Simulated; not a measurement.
**SrBrF: what symmetry allows forces and stress to be**

```yaml
crystal:
  lattice:
    - [4.20771, -0.08448, 0.00000]
    - [-0.08448, 4.20771, 0.00000]
    - [0.00000, 0.00000, 7.23404]
  atoms:
    - { symbol: Sr, position: [0.00000, 0.50000, 0.84558] }
    - { symbol: Sr, position: [0.50000, 0.00000, 0.17933] }
    - { symbol: Br, position: [0.50000, 0.00000, 0.61945] }
    - { symbol: Br, position: [0.00000, 0.50000, 0.37324] }
    - { symbol: F, position: [0.50000, 0.50000, 0.99120] }
    - { symbol: F, position: [0.00000, 0.00000, 0.99120] }
```

All numbers below come from DFT PBE, scalar-relativistic, plane waves, PAW.

Settings: cutoff 420 eV, Γ-centred mesh 6×6×4 on the computed 6-atom cell, Gaussian smearing of 0.02 eV; no spin polarisation.

This distorted cell has space group Cmm2, with 4 operations.

Task: Without a calculation: in which directions can each atom feel a force?

Result: A force must be left unchanged by every operation that keeps its atom in place, so it lies in the space that those operations leave fixed. Atoms that the group maps onto each other feel forces of one size.
```csv
atom,site symmetry,operations at the site,equivalent to atom,allowed force (Cartesian)
Sr1,mm2,4,1,"along (0.00, 0.00, 1.00)"
Sr2,mm2,4,2,"along (0.00, 0.00, 1.00)"
Br3,mm2,4,3,"along (0.00, 0.00, 1.00)"
Br4,mm2,4,4,"along (0.00, 0.00, 1.00)"
F5,..2,2,5,"along (0.00, 0.00, 1.00)"
F6,..2,2,5,"along (0.00, 0.00, 1.00)"
```

That leaves 5 independent force components of 18, tied by 1 condition that the forces sum to zero, so 4 remain. A relaxation in this cell that keeps the symmetry moves the atoms in these directions alone.

Task: And the stress tensor?

Result: It must be invariant under the point group, which leaves 3 independent components: yz, xz vanish; xx = yy.

Task: Do the computed values obey this?

Result: Yes. Forces (eV/Å):
```
Sr1  0.000  0.000 -2.045
Sr2  0.000  0.000  0.907
Br3  0.000  0.000  0.861
Br4  0.000  0.000 -0.984
F5   0.000  0.000  0.631
F6   0.000  0.000  0.631
```

Stress (GPa, compression positive, xx yy zz yz xz xy): 5.00 5.00 3.28 0.00 0.00 0.97. The program imposes the same operations on density, forces and stress, so this confirms the analysis and is no independent test of the calculation.

Timing: the PBE single point behind this (6 atoms in its input) took 8.3 s of wall time on one thread (processor not recorded). Command: `dft run input.yaml --threads 1 --pin off --max-ram 1331MiB --backend cpu --events-out ev --progress --plain --runs-dir out`. The program was a development build.
